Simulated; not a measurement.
Theory: DFT PBE, scalar-relativistic, plane waves, PAW. Settings: cutoff 420 eV, Γ-centred meshes no coarser than 0.19 Å⁻¹ for metals and 0.3 Å⁻¹ for insulators (2π included), Gaussian smearing.

Temperature and zero-point effects are left out. Only the structures computed here compete, so a lower one can exist. The k mesh leaves about 4 meV/atom of noise in metals. No run is spin-polarised.

6 distinct structures were compared, and 3 of them are shown here.

(1) Order these relaxed structures of Y3Rh by energy, lowest first, with the energy over the lowest of them.
A.

```cif
data_structure
_symmetry_space_group_name_H-M 'Pnma'
_symmetry_Int_Tables_number 62
_cell_length_a 7.1846
_cell_length_b 9.5324
_cell_length_c 6.3520
_cell_angle_alpha 90.000
_cell_angle_beta 90.000
_cell_angle_gamma 90.000
_cell_volume 435.03
loop_
_atom_site_label
_atom_site_type_symbol
_atom_site_symmetry_multiplicity
_atom_site_Wyckoff_symbol
_atom_site_fract_x
_atom_site_fract_y
_atom_site_fract_z
_atom_site_occupancy
Y1 Y 4 c 0.03667 0.25000 0.63843 1
Y2 Y 8 d 0.17651 0.06455 0.17321 1
Rh1 Rh 4 c 0.38318 0.25000 0.44725 1
```

B.

```cif
data_structure
_symmetry_space_group_name_H-M 'Pm-3m'
_symmetry_Int_Tables_number 221
_cell_length_a 4.6599
_cell_length_b 4.6599
_cell_length_c 4.6599
_cell_angle_alpha 90.000
_cell_angle_beta 90.000
_cell_angle_gamma 90.000
_cell_volume 101.19
loop_
_atom_site_label
_atom_site_type_symbol
_atom_site_symmetry_multiplicity
_atom_site_Wyckoff_symbol
_atom_site_fract_x
_atom_site_fract_y
_atom_site_fract_z
_atom_site_occupancy
Y1 Y 3 c 0.00000 0.50000 0.50000 1
Rh1 Rh 1 a 0.00000 0.00000 0.00000 1
```

C.

```cif
data_structure
_symmetry_space_group_name_H-M 'Pm-3n'
_symmetry_Int_Tables_number 223
_cell_length_a 5.8657
_cell_length_b 5.8657
_cell_length_c 5.8657
_cell_angle_alpha 90.000
_cell_angle_beta 90.000
_cell_angle_gamma 90.000
_cell_volume 201.81
loop_
_atom_site_label
_atom_site_type_symbol
_atom_site_symmetry_multiplicity
_atom_site_Wyckoff_symbol
_atom_site_fract_x
_atom_site_fract_y
_atom_site_fract_z
_atom_site_occupancy
Y1 Y 6 c 0.00000 0.50000 0.25000 1
Rh1 Rh 2 a 0.00000 0.00000 0.00000 1
```

Answers

(1) A (0 meV/atom), B (391 meV/atom), C (452 meV/atom).

Time and hardware: 8 of the runs behind this (PBE cell relaxation) took 10 s to 14 min of wall time each (median 31 s), on one thread of various AMD EPYC and Intel Xeon processors (where recorded). Launch command of the longest: `dft run input.yaml --threads 1 --pin off --max-ram 2560MiB --backend cpu --events-out ev --progress --plain --runs-dir out`. Some hosts were shared with other jobs. The program was a development build.
